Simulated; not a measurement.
## CdHgTe2: a faulty run and its cure

The input below was meant for crystalline CdHgTe2, with PBE, plane waves and PAW.

```yaml
crystal:
  lattice:
    - [2.3236307016, 1.341548811, 7.5833531998]
    - [-2.3236307016, 1.341548811, 7.5833531998]
    - [0.0, -2.6830976221, 7.5833531998]
  atoms:
    - { symbol: Cd, position: [0.99982653, 0.99982653, 0.99982653] }
    - { symbol: Hg, position: [0.50000908, 0.50000908, 0.50000908] }
    - { symbol: Te, position: [0.12481884, 0.12481884, 0.12481884] }
    - { symbol: Te, position: [0.62534555, 0.62534555, 0.62534555] }
basis:
  ecutwfc: 420
kpoints:
  mp_grid: { grid: [1, 1, 1] }
hamiltonian:
  xc: pbe
scf:
  occupations: { method: gaussian, width: 0.1 }
output:
  forces: true
  stress: true
  eigenvalues: true
```

Command:

```bash
dft run input.yaml --threads 1 --pin off --max-ram 2560MiB --backend cpu --events-out ev --progress --plain --runs-dir out
```

From the log (HF is the Harris–Foulkes energy, dr2 the density residual in eV):

```text
Pseudopotential: Cd, paw, valence charge 20, recommended cutoff 420 eV (normal)
Pseudopotential: Hg, paw, valence charge 20, recommended cutoff 420 eV (normal)
Pseudopotential: Te, paw, valence charge 16, recommended cutoff 420 eV (normal)
Crystal: 4 atoms, lattice volume = 141.836 Å³
Basis set: ecut = 420 eV, 2791 PW (Γ), FFT grids on a1−a3, a2−a3, a3, exchange–correlation on 64×64×108 points (8 copies of the dense FFT grid, shifted against one another)
Bands: 44, of which v1, the nominal top of the filled ones, is band 36 counted from 1 (35 counted from 0)
Symmetry: 6 space group operations
Space group: R3m (ITA 160), of the structure as read, at distance tolerance 5.2e-5 Å
k-points: 1
Initial density: superposition of atomic densities, corrected by the library's trained network
SCF iter   1: HF=-36016.859704 eV  Δρ=1.92e-2  dr2=8.77e-1
SCF iter   2: HF=-36016.728318 eV  Δρ=1.37e-2  dr2=2.88e-1
SCF iter   3: HF=-36016.729604 eV  Δρ=8.51e-3  dr2=1.66e-1
SCF iter   4: HF=-36016.709441 eV  Δρ=4.77e-3  dr2=6.88e-2
   ...
SCF iter  20: HF=-36016.694478 eV  Δρ=1.51e-5  dr2=5.24e-7
SCF iter  21: HF=-36016.694478 eV  Δρ=8.40e-6  dr2=1.65e-7
SCF iter  22: F=-36016.694478 eV  HF=-36016.694478 eV  Δρ=5.69e-6  dr2=9.92e-8
SCF 1 converged in 22 iterations: F = -36016.694478 eV  dr2 = 9.92e-8
SCF converged after 22 iterations
Free energy (F): -36016.694478 eV
E sigma→0 (E₀):  -36016.618156 eV
Entropy (-TS):   -0.152644 eV (-38.161 meV/atom)
Fermi energy:    7.861259 eV
--- Forces (eV/Å), atoms counted from 1 ---
  atom   1  Cd    -0.00000000    -0.00000000     1.97767602
  atom   2  Hg    -0.00000000    -0.00000000     1.99407293
  atom   3  Te     0.00000000     0.00000000    -2.64574597
  atom   4  Te     0.00000000     0.00000000    -1.32601886
--- Stress (GPa, compression-positive) ---
       29.332764      -0.000000       0.000000
       -0.000000      29.332764       0.000000
        0.000000       0.000000      13.717550
  P = ⅓ Tr σ = 24.1277 GPa (241.277 kbar)
```

**Question.** Which fault does the input hold?
A. A total moment locked at a wrong value
B. A smearing that washes the moments out
C. Plain mixing at a large step in a long cell
D. One k-point for a metal
E. A smearing wider than the gap allows

**Answer.** D. One point can't sample a Fermi surface. The cure is a converged mesh.

Mended input, as a difference:

```diff
 kpoints:
-  mp_grid: { grid: [1, 1, 1] }
+  mp_grid: { grid: [12, 12, 12] }
```

Result of the mended run: a pressure of 1.09 GPa, no gap. The faulty run's energy lay 3.11 eV per atom higher.

The mended run took 89 s on 1 thread of Intel(R) Xeon(R) Platinum 8488C (Sapphire Rapids) (shared host), peak memory 1 GiB.

The bands only touch here, so at this level the crystal is a zero-gap semiconductor or semimetal, not an ordinary metal; spin–orbit coupling, left out, can open or move such a gap.